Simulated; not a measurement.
## Hf3Ge: equation of state with r2SCAN

Crystal: Hf3Ge.

```
CELL_PARAMETERS angstrom
-2.09397 2.09397 4.63807
2.09397 -2.09397 4.63807
2.09397 2.09397 -4.63807
ATOMIC_POSITIONS crystal
Hf 0.50000 0.50000 0.00000
Hf 0.25000 0.75000 0.50000
Hf 0.75000 0.25000 0.50000
Ge 0.00000 0.00000 0.00000
```

The cell comes from a database or a generator and needn't be the stable form of this composition.

```yaml
Program: an electronic-structure code
Task: equation of state
Functional: r2SCAN
Potentials_or_basis: all-electron LAPW, scalar-relativistic
Basis_error_allowed: 0.002 eV/atom
k_mesh: 9 × 9 × 9
Occupations: fermi-dirac, width 0.05 eV
Spin: no spin polarisation
```

```yaml
Equilibrium_volume: 20.04 Å³/atom
Bulk_modulus_at_fixed_shape_and_positions: 120 GPa
Pressure_derivative_of_the_bulk_modulus: 3.5
```

Energy against volume, from the lowest point:
| volume (Å³/atom) | energy (meV/atom) |
| --- | --- |
| 19.116 | 16.84 |
| 19.523 | 4.93 |
| 19.930 | 0.00 |
| 20.337 | 1.42 |
| 20.743 | 8.60 |
| 21.150 | 21.14 |
| 21.557 | 38.49 |

All runs of the series together: 9.6 min on 2 threads of Arm Neoverse V1 (shared host).

Caveat: the cell was scaled at fixed shape and fractional positions, which overstates the stiffness of a crystal with free parameters, most of all of layers and chains. Spin-orbit coupling is left out, which matters for the levels of Hf.
